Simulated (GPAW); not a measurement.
# CsI (Pm-3m) in GPAW: notebook

One crystal, CsI, is run at these levels: r2SCAN; tasks: band structure.

All numbers are computed with GPAW 26.7.0; they aren't measurements. Logs are shortened: lines on timing, memory, paths and dates and some standing lists are left out, and cuts for length are marked. The log counts tension as positive stress, the text compression.

## 1. Starting point

The structure is cubic, space group Pm-3m (No. 221). Conventional cell: a = 4.567 Å, b = 4.567 Å, c = 4.567 Å, α = 90.00°, β = 90.00°, γ = 90.00°. Around Cs (site symmetry m-3m) lie 8 I at 3.95 Å. I (site symmetry m-3m) is surrounded by 8 Cs at 3.95 Å.

## 2. Band structure, r2SCAN

Input file run.py:

```python
from ase.dft.bandgap import bandgap
from ase.io import read, write
from ase.units import GPa
from gpaw import GPAW, PW

atoms = read('POSCAR')

calc = GPAW(mode=PW(600),
            xc='MGGA_X_R2SCAN+MGGA_C_R2SCAN',
            kpts={'size': (6, 6, 6), 'gamma': True},
            occupations={'name': 'fermi-dirac', 'width': 0.05},
            nbands=16,
            convergence={'density': 1e-05, 'energy': 1e-05},
            maxiter=150,
            txt='gpaw.txt')
atoms.calc = calc
energy = atoms.get_potential_energy()
forces = atoms.get_forces()
stress = atoms.get_stress()
calc.write('gs.gpw')
write('result.traj', atoms)
print(f'Energy: {energy:.6f} eV')
print('Forces (eV/A):')
print(forces.round(4))
print('Stress (GPa):', (stress / GPa).round(3))
print('Fermi level:', round(calc.get_fermi_level(), 4), 'eV')
print(f'Gap: {bandgap(calc)[0]:.4f} eV, direct: {bandgap(calc, direct=True)[0]:.4f} eV')

path = atoms.cell.bandpath('GXMGRX,MR', npoints=100, eps=1e-4)
bs_calc = calc.fixed_density(kpts=path, symmetry='off', nbands=32,
                             convergence={'bands': 'CBM+6.0', 'eigenstates': 1e-6}, txt='bands.txt')
bs = bs_calc.band_structure()
bs.write('bs.json')
print(f'Gap on the path: {bandgap(bs_calc)[0]:.4f} eV')
```

Input file POSCAR:

```
CsI
1.0
    4.5667000000      0.0000000000      0.0000000000
    0.0000000000      4.5667000000      0.0000000000
    0.0000000000      0.0000000000      4.5667000000
Cs I
1 1
Direct
    0.0000000000      0.0000000000      0.0000000000
    0.5000000000      0.5000000000      0.5000000000
```

Potentials or basis: GPAW PAW data sets (gpaw-data 1.2.1), pw.

Launch:

```console
> OMP_NUM_THREADS=1 python run.py
```

gpaw.txt:

```text
__  _  _
 | _ |_)|_||  |
 |__||  | ||/\| - 26.7.0

Input parameters:
  mode=PW(ecut=600.0),
  convergence={'density': 1e-05, 'energy': 1e-05},
  kpts=MonkhorstPack(size=(6, 6, 6), gamma=True),
  maxiter=150,
  nbands=16,
  occupations=Occupations(name='fermi-dirac', width=0.05),
  xc=XC(name='MGGA_X_R2SCAN+MGGA_C_R2SCAN')

Diagonalizing LCAO Hamiltonian
Converting LCAO to pw mode
    .----------.
   /|          |
  / |          |
 *  |          |
 |  |   I      |
 |  |          |
 |  .----------.
 | /          /
 |/          /
 Cs---------*

Atoms  # Å, Bohr magnetons
|   | symbol |        x |        y |        z |    initial magnetic moments |
|---|--------|----------|----------|----------|-----------------------------|
| 0 |     Cs | 0.000000 | 0.000000 | 0.000000 | ( 0.0000,  0.0000,  0.0000) |
| 1 |      I | 2.283350 | 2.283350 | 2.283350 | ( 0.0000,  0.0000,  0.0000) |

Unit cell  # Å
| periodic |        x |        y |        z |  lengths |    angles |
|----------|----------|----------|----------|----------|-----------|
|      yes | 4.566700 | 0.000000 | 0.000000 | 4.566700 | 90.000000 |
|      yes | 0.000000 | 4.566700 | 0.000000 | 4.566700 | 90.000000 |
|      yes | 0.000000 | 0.000000 | 4.566700 | 4.566700 | 90.000000 |

Number of symmetries: 48
Symmetry operations  # r_c * U_cc + t_c -> r_c
|    | kind |            matrix            |
|----|------|------------------------------|
|  0 |  E   |  1, 0, 0,  0, 1, 0,  0, 0, 1 |
|  1 |  σ   |  1, 0, 0,  0, 1, 0,  0, 0,-1 |
|  2 |  σ   |  1, 0, 0,  0, 0, 1,  0, 1, 0 |
|  3 |  C4  |  1, 0, 0,  0, 0, 1,  0,-1, 0 |
|  4 |  C4  |  1, 0, 0,  0, 0,-1,  0, 1, 0 |
|  5 |  σ   |  1, 0, 0,  0, 0,-1,  0,-1, 0 |
|  6 |  σ   |  1, 0, 0,  0,-1, 0,  0, 0, 1 |
|  7 |  C2  |  1, 0, 0,  0,-1, 0,  0, 0,-1 |
|  8 |  σ   |  0, 1, 0,  1, 0, 0,  0, 0, 1 |
|  9 |  C2  |  0, 1, 0,  1, 0, 0,  0, 0,-1 |
| 10 |  C3  |  0, 1, 0,  0, 0, 1,  1, 0, 0 |
| 11 |  S6  |  0, 1, 0,  0, 0, 1, -1, 0, 0 |
| 12 |  S6  |  0, 1, 0,  0, 0,-1,  1, 0, 0 |
| 13 |  C3  |  0, 1, 0,  0, 0,-1, -1, 0, 0 |
| 14 |  C4  |  0, 1, 0, -1, 0, 0,  0, 0, 1 |
| 15 |  S4  |  0, 1, 0, -1, 0, 0,  0, 0,-1 |
| 16 |  C3  |  0, 0, 1,  1, 0, 0,  0, 1, 0 |
| 17 |  S6  |  0, 0, 1,  1, 0, 0,  0,-1, 0 |
| 18 |  σ   |  0, 0, 1,  0, 1, 0,  1, 0, 0 |
| 19 |  C4  |  0, 0, 1,  0, 1, 0, -1, 0, 0 |
| 20 |  C2  |  0, 0, 1,  0,-1, 0,  1, 0, 0 |
| 21 |  S4  |  0, 0, 1,  0,-1, 0, -1, 0, 0 |
| 22 |  S6  |  0, 0, 1, -1, 0, 0,  0, 1, 0 |
| 23 |  C3  |  0, 0, 1, -1, 0, 0,  0,-1, 0 |
| 24 |  S6  |  0, 0,-1,  1, 0, 0,  0, 1, 0 |
| 25 |  C3  |  0, 0,-1,  1, 0, 0,  0,-1, 0 |
| 26 |  C4  |  0, 0,-1,  0, 1, 0,  1, 0, 0 |
| 27 |  σ   |  0, 0,-1,  0, 1, 0, -1, 0, 0 |
| 28 |  S4  |  0, 0,-1,  0,-1, 0,  1, 0, 0 |
| 29 |  C2  |  0, 0,-1,  0,-1, 0, -1, 0, 0 |
| 30 |  C3  |  0, 0,-1, -1, 0, 0,  0, 1, 0 |
| 31 |  S6  |  0, 0,-1, -1, 0, 0,  0,-1, 0 |
| 32 |  C4  |  0,-1, 0,  1, 0, 0,  0, 0, 1 |
| 33 |  S4  |  0,-1, 0,  1, 0, 0,  0, 0,-1 |
| 34 |  S6  |  0,-1, 0,  0, 0, 1,  1, 0, 0 |
| 35 |  C3  |  0,-1, 0,  0, 0, 1, -1, 0, 0 |
| 36 |  C3  |  0,-1, 0,  0, 0,-1,  1, 0, 0 |
| 37 |  S6  |  0,-1, 0,  0, 0,-1, -1, 0, 0 |
| 38 |  σ   |  0,-1, 0, -1, 0, 0,  0, 0, 1 |
| 39 |  C2  |  0,-1, 0, -1, 0, 0,  0, 0,-1 |
| 40 |  σ   | -1, 0, 0,  0, 1, 0,  0, 0, 1 |
| 41 |  C2  | -1, 0, 0,  0, 1, 0,  0, 0,-1 |
| 42 |  C2  | -1, 0, 0,  0, 0, 1,  0, 1, 0 |
| 43 |  S4  | -1, 0, 0,  0, 0, 1,  0,-1, 0 |
| 44 |  S4  | -1, 0, 0,  0, 0,-1,  0, 1, 0 |
| 45 |  C2  | -1, 0, 0,  0, 0,-1,  0,-1, 0 |
| 46 |  C2  | -1, 0, 0,  0,-1, 0,  0, 0, 1 |
| 47 |  i   | -1, 0, 0,  0,-1, 0,  0, 0,-1 |

BZ-sampling:
  Number of BZ points: 216
  Number of IBZ points: 20

  Monkhorst-Pack size: [6, 6, 6]
  Monkhorst-Pack shift: [0.08333333333333333, 0.08333333333333333, 0.08333333333333333]

K-points  # in reciprocal-cell coordinates
|     |                                coordinates |     weight |
|-----|--------------------------------------------|------------|
|   0 | (  0.00000000,   0.00000000,   0.00000000) | 0.00462963 |
|   1 | (  0.16666667,   0.00000000,   0.00000000) | 0.02777778 |
|   2 | (  0.16666667,   0.16666667,   0.00000000) | 0.05555556 |
|   3 | (  0.16666667,   0.16666667,   0.16666667) | 0.03703704 |
|   4 | (  0.33333333,   0.00000000,   0.00000000) | 0.02777778 |
|   5 | (  0.33333333,   0.16666667,   0.00000000) | 0.11111111 |
|   6 | (  0.33333333,   0.16666667,   0.16666667) | 0.11111111 |
|   7 | (  0.33333333,   0.33333333,   0.00000000) | 0.05555556 |
|   8 | (  0.33333333,   0.33333333,   0.16666667) | 0.11111111 |
|   9 | (  0.33333333,   0.33333333,   0.33333333) | 0.03703704 |
| ... |                                            |            |
|  19 | (  0.50000000,   0.50000000,   0.50000000) | 0.00462963 |

Plane wave coefficients: 3191
Cutoff: 600.0 eV

Spin-components: 1 (collinear spins)
Bands:           16
Projectors:      10
Spin-degeneracy: 2
Datatype:        complex128

Parallelization:
  kpt:    1
  domain: 1
  band:   1

Density:
  Valence electrons: 16.0
  Components: 1
  Grid points: [27 27 27]
  Charge: 0.0  # |e|

Potential:
  Grid points: [27 27 27]

species:
  Cs:
    name:    Caesium
    Z:       55.0
    valence: 9
    core:    46
    charge:  0.0  # [|e|]
    compensation charges:
      type: gauss
      rc: 0.33  # [Å]
      lmax: 2
    cutoffs:
      filter: 2.06  # [Å]
      core: 2.51  # [Å]
    projectors
    | kind |    occ | energy [eV] | rcut [Å] |
    |------|--------|-------------|----------|
    |   5s |  2.000 |     -26.706 |    1.164 |
    |   6s |  1.000 |      -2.085 |    1.164 |
    |   5p |  6.000 |     -13.523 |    1.058 |
    |    p |        |      13.688 |    1.058 |
    |    d |        |       0.000 |    1.058 |

    Using partial waves for Cs as LCAO basis

  I:
    name:    Iodine
    Z:       53.0
    valence: 7
    core:    46
    charge:  0.0  # [|e|]
    compensation charges:
      type: gauss
      rc: 0.37  # [Å]
      lmax: 2
    cutoffs:
      filter: 2.06  # [Å]
      core: 2.90  # [Å]
    projectors
    | kind |    occ | energy [eV] | rcut [Å] |
    |------|--------|-------------|----------|
    |   5s |  2.000 |     -17.382 |    1.164 |
    |   5p |  5.000 |      -7.088 |    1.164 |
    |    s |        |       9.829 |    1.164 |
    |    p |        |      20.123 |    1.164 |
    |    d |        |       0.000 |    1.164 |

    Using partial waves for I as LCAO basis

Reference energy: -405340.872152  # eV

eigensolver:
  PPCG
  Converge bands: occupied
  niter=2

density mixing:
  MSR1-Mixer
  Pratt-step length: 0.05
  Maximum mixing coefficient: 0.75
  Old densities: 10
  SVD Regularization: 0.005
  Good broyden scale: 1.0
  Trust region scale: 1.0
  Backstep threshold: 4.0
  History deletion threshold: 6.0
  Fourier metric: weight=20.0, sigma=0.015

occupation numbers:
  Fermi-Dirac:
    width: 0.0500  # eV

poisson solver:
  ecut: 4800.0  # eV

xc functional:
  name: MGGA_X_R2SCAN+MGGA_C_R2SCAN with 2 nearest neighbor stencil

convergence criteria:
- Maximum integral of absolute [dens]ity change: 1e-05 electrons / valence electron
- Maximum [total energy] change in last 3 cyles: 1e-05 eV / valence electron
- Maximum integral of absolute [eigenst]ate change: 4e-08 eV^2 / valence electron
maximum number of iterations: 150

SCF iterations
|iter     | |      energy | eigst |  dens |
|---------|-|-------------|-------|-------|
|iter:   1| |  -40.528389 | -0.85 |       |
|iter:   2| |  -37.010773 | -1.72 | -1.26 |
|iter:   3| |  -36.857959 | -2.07 | -1.27 |
|iter:   4| |  -36.857478 | -2.81 | -1.43 |
|iter:   5| |  -36.817580 | -2.82 | -1.47 |
|iter:   6| |  -36.815518 | -4.09 | -2.04 |
|iter:   7| |  -36.814834 | -4.38 | -2.24 |
|iter:   8| |  -36.814841 | -5.87 | -3.14 |
|iter:   9| |  -36.814844c| -6.53 | -3.62 |
|iter:  10| |  -36.814844c| -7.96c| -4.59 |
|iter:  11| |  -36.814844c| -8.33c| -5.21c|

Converged in 11 steps
Energy contributions relative to reference atoms: (reference = -405340.872152)

Energy contributions:
  Kinetic:         -11.434608
  Coulomb:          12.193442
  Zero:             -0.820855
  External:          0.000000
  Xc:              -36.752822
  Entropy:          -0.000000
  Spinorbit:         0.000000
  ----------------------------
  Free energy:     -36.814844
  Extrapolated:    -36.814844

dipole moment: (-25.585496, -25.585496, -25.585496)  # |e|*Ang

Fermi level: 3.595
Eigenvalues  # (at kpt = [0.000, 0.000, 0.000])
| band index |      eig [eV] | occ [0-2] |
|------------|---------------|-----------|
|          0 |       -18.637 |     2.000 |
|          1 |        -8.646 |     2.000 |
|          2 |        -5.004 |     2.000 |
|          3 |        -5.004 |     2.000 |
|          4 |        -5.004 |     2.000 |
|          5 |         2.200 |     2.000 |
[... 8 lines left out ...]
|         14 |        13.128 |     0.000 |
|         15 |        13.128 |     0.000 |

Gap: 4.618 eV
Transition (v -> c):
  (s=0, k=16, n=7, [0.50, 0.50, 0.00]) -> (s=0, k=0, n=8, [0.00, 0.00, 0.00])
Direct/indirect transitions are different
Direct gap: 4.706 eV
Transition at: (s=0, k=0, n=7, [0.00, 0.00, 0.00])

Forces  # eV/Ang
|        x |        y |        z |
|----------|----------|----------|
|  0.00000 |  0.00000 |  0.00000 |  # Cs   0
| -0.00000 | -0.00000 | -0.00000 |  # I    1

Stress tensor  # eV/Ang^3
|         x |         y |         z |
|-----------|-----------|-----------|
| -0.002616 |  0.000000 |  0.000000 |
|  0.000000 | -0.002616 |  0.000000 |
|  0.000000 |  0.000000 | -0.002616 |

# Writing to gs.gpw (mode='')
```

It took 5.7 min on 1 thread of Arm Neoverse V1, shared host; peak memory 0.53 GiB.

Results:

```
Free energy             : -36.8148 eV
Pressure                : 0.4 GPa
Band gap on the k mesh  : 4.62 eV, indirect (least direct gap 4.71 eV)
Band gap along the path : 4.62 eV, indirect (least direct gap 4.71 eV)
```

Levels at the corners of the path, in eV from the valence-band top:
```tsv
point	band 5	band 6	band 7	band 8	band 9	band 10	band 11	band 12
Γ	-7.29	-0.09	-0.09	-0.09	4.62	4.62	4.62	8.42
X	-7.23	-1.55	-0.24	-0.24	5.68	7.16	7.35	7.36
M	-7.19	-0.88	-0.88	0.00	4.77	5.53	6.68	6.68
Γ	-7.29	-0.09	-0.09	-0.09	4.62	4.62	4.62	8.42
R	-7.54	-1.32	-1.32	-1.32	7.76	7.76	7.76	8.54
X	-7.23	-1.55	-0.24	-0.24	5.68	7.16	7.35	7.36
M	-7.19	-0.88	-0.88	0.00	4.77	5.53	6.68	6.68
R	-7.54	-1.32	-1.32	-1.32	7.76	7.76	7.76	8.54
```

Caveat: the PAW data sets were made with another functional, which shifts forces and pressure a little; spin-orbit coupling is left out, which moves the levels of the heavy elements.

(Continued in part 2 of 2.)
